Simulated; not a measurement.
# EuMn2As2

Computed with an electronic-structure code (plane waves, PAW, 420 eV cutoff): PBE+U (U_eff = 1 eV on Eu 4f), scalar-relativistic, collinear spin, 8×8×4 k-mesh, Gaussian smearing of 0.05 eV; PAW files: the program's generated set soft_2.

```
CELL_PARAMETERS angstrom
4.20320 0.00000 0.00000
-2.10160 3.64008 0.00000
0.00000 0.00000 7.16470
ATOMIC_POSITIONS crystal
Eu 0.00000 0.00000 0.99925
Mn 0.33333 0.66667 0.61296
Mn 0.66667 0.33333 0.38787
As 0.33333 0.66667 0.27239
As 0.66667 0.33333 0.72753
```

The chain of runs began from a cell as deposited in COD, expanded in volume.

Magnetic state: ferrimagnetic, site spin moments Eu 6.78; Mn -3.49, 3.50 μB.

The pressure at this geometry is -1.2 GPa.

Problem. Which orbitals carry the states at the Fermi level, and how many states are there?

Solution. Within 0.1 eV of it: Mn 3d 53 %, Eu 4f 18 %, Eu 5d 18 % (shares among the projected shells). The density of states at the Fermi level is about 1.4 states/eV per cell, averaged over 0.3 eV.

Density of states (tetrahedra, averaged over 0.4 eV; states/eV per cell of 5 atoms; energy in eV from the Fermi level; projections on Löwdin-orthogonalised atomic orbitals, summed over sites):

| E | total | Mn 3d up | Mn 3d down | As 4p | Eu 4f up | Eu 5d up |
| --- | --- | --- | --- | --- | --- | --- |
| -5.25 | 0.0 | 0.0 | 0.0 | 0.0 | 0.0 | 0.0 |
| -4.85 | 2.8 | 0.3 | 0.2 | 1.5 | 0.0 | 0.2 |
| -4.45 | 5.9 | 0.6 | 0.7 | 3.1 | 0.0 | 0.1 |
| -4.05 | 1.4 | 0.3 | 0.3 | 0.6 | 0.0 | 0.0 |
| -3.65 | 8.2 | 2.6 | 1.8 | 3.1 | 0.0 | 0.2 |
| -3.25 | 7.2 | 1.7 | 2.2 | 2.7 | 0.0 | 0.2 |
| -2.85 | 5.0 | 1.4 | 1.5 | 1.7 | 0.0 | 0.1 |
| -2.45 | 4.2 | 1.5 | 1.2 | 1.0 | 0.0 | 0.2 |
| -2.05 | 7.9 | 2.1 | 2.4 | 2.5 | 0.1 | 0.2 |
| -1.65 | 3.5 | 1.1 | 0.8 | 1.0 | 0.1 | 0.2 |
| -1.25 | 5.5 | 1.3 | 1.6 | 1.6 | 0.2 | 0.2 |
| -0.85 | 2.3 | 0.4 | 0.7 | 0.6 | 0.3 | 0.1 |
| -0.45 | 17.6 | 0.5 | 0.3 | 0.4 | 16.0 | 0.2 |
| -0.05 | 1.6 | 0.4 | 0.3 | 0.2 | 0.4 | 0.1 |
| 0.35 | 3.9 | 1.2 | 1.5 | 0.1 | 0.1 | 0.4 |
| 0.75 | 5.5 | 2.0 | 2.0 | 0.3 | 0.1 | 0.4 |
| 1.15 | 7.7 | 2.9 | 3.0 | 0.6 | 0.0 | 0.4 |
| 1.55 | 3.0 | 1.1 | 0.9 | 0.3 | 0.0 | 0.2 |
| 1.95 | 4.0 | 1.1 | 1.4 | 0.7 | 0.0 | 0.3 |
| 2.35 | 1.8 | 0.5 | 0.2 | 0.3 | 0.0 | 0.5 |
| 2.75 | 3.1 | 0.4 | 0.3 | 0.4 | 0.0 | 0.7 |
| 3.15 | 3.5 | 0.3 | 0.2 | 0.4 | 0.0 | 0.9 |
| 3.55 | 3.9 | 0.2 | 0.3 | 0.5 | 0.0 | 0.8 |
| 3.95 | 4.1 | 0.2 | 0.1 | 0.4 | 0.0 | 1.2 |

With a Hubbard U or exact exchange the result depends on the state in which the open shell ends, and a lower one can't be excluded. Scalar-relativistic only: spin–orbit splittings of the heavy atoms' levels are missing. Site moments are of spin, integrated over atomic spheres.

Cost: of two timed runs behind this (inputs of 5 atoms), the shorter took 22 s of wall time and the longer 1.7 min, on 4 threads of Arm Neoverse V2. Among them: PBE+U single point, 22 s. Launch command: `dft run input.yaml --threads 4 --pin off --max-ram 7168MiB --backend cpu --events-out ev --progress --plain --runs-dir out`. The hosts were shared, so the times are rough. The program was a development build.
